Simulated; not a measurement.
## TiCd: checking dH/dP = V

Computed with DFT r2SCAN, scalar-relativistic, plane waves, PAW. Run with 500 eV cutoff, 14×14×6 k-mesh, Gaussian smearing of 0.10 eV, no spin polarisation.

The relaxed crystal:

```xyz
4
Lattice="2.8834 0.0000 0.0000 0.0000 2.8834 0.0000 0.0000 0.0000 9.0190" Properties=species:S:1:pos:R:3 pbc="T T T"
Ti    0.0000    1.4417    5.4913
Ti    1.4417    0.0000    3.5277
Cd    0.0000    1.4417    1.2034
Cd    1.4417    0.0000    7.8157
```

Cell and atoms were relaxed at each target pressure within the start's symmetry (P4/nmm), at zero temperature; other phases can be more stable under pressure. H = E + PV with P the target; E is the free energy at the smearing used, whose derivative the pressure is, per atom and counted from zero pressure. The mesh named is that at zero pressure; some other pressures ran on another.

| P (GPa) | V (Å³/atom) | E − E0 (meV) | H − H0 (meV) |
| --- | --- | --- | --- |
| 0 | 18.746 | 0.0 | 0.0 |
| 1 | 18.540 | 0.6 | 116.4 |
| 4 | 18.003 | 8.9 | 458.4 |
| 12 | 16.906 | 62.2 | 1328.4 |
| 25 | 15.673 | 198.8 | 2644.4 |
| 50 | 14.138 | 548.3 | 4960.4 |

**Question.** Thermodynamics gives dH/dP = V along a relaxed path. Integrate V over P by the trapezoid rule and compare with the computed enthalpies.

**Answer.** With 1 eV/Å³ = 160.22 GPa, each step adds the mean volume times ΔP / 160.22:
```
P (GPa)  ∫V dP (meV) H − H0 (meV) difference (meV)
      1        116.4         116.4               0.0
      4        458.5         458.4               0.1
     12       1330.1        1328.4               1.6
     25       2651.8        2644.4               7.4
     50       4977.6        4960.4              17.2
```

V(P) curves upward, so the trapezoid rule runs high; integrating a smooth curve through the same points (P as a polynomial of degree 4 in ln V) puts that excess at about 14.5 meV at 50 GPa, against the 17.2 meV found. What is left comes from the shape of V(P) between points this far apart, and from the mesh, the smearing and the stress tolerance.

**Question.** At 50 GPa, how much of the enthalpy change is stored energy and how much is the PV term?

**Answer.** E rises by 548 meV/atom and PV is 50 × 14.138 / 160.22 = 4412 meV/atom, so PV makes 89 % of ΔH. So between rival structures at high pressure a small difference in volume can outweigh the difference in energy: 1 % of this volume is worth 44.1 meV/atom at this pressure.

**Question.** What bulk modulus do the lowest pressures give, and how is the compression shared among the axes?

**Answer.** From the pressures that the runs reached, -1.00 GPa (18.959 Å³) and 1.02 GPa (18.540 Å³), B = −ΔP/Δln V = 2.02 / 0.0223 = 90 GPa, a mean over that range. The linear compressibilities −Δln(length)/ΔP are 3.41 along a, 3.41 along b, 4.26 along c (in TPa⁻¹). With fixed angles they add up to 1/B: 11.07 against 11.07. Softest: c, at 38 % of the volume change per axis.

Cost: 7 of the runs behind this (inputs of 4 atoms) needed 3.4 to 6.1 min of wall time each (median 3.6 min), on one thread of Arm Neoverse V1 or Arm Neoverse V2. For example: r2SCAN cell relaxation, 6.1 min. Launch command: `dft run input.yaml --threads 1 --pin off --max-ram 2560MiB --backend cpu --events-out ev --progress --plain --runs-dir out`. The hosts were shared, so the times are rough. The program was a development build.
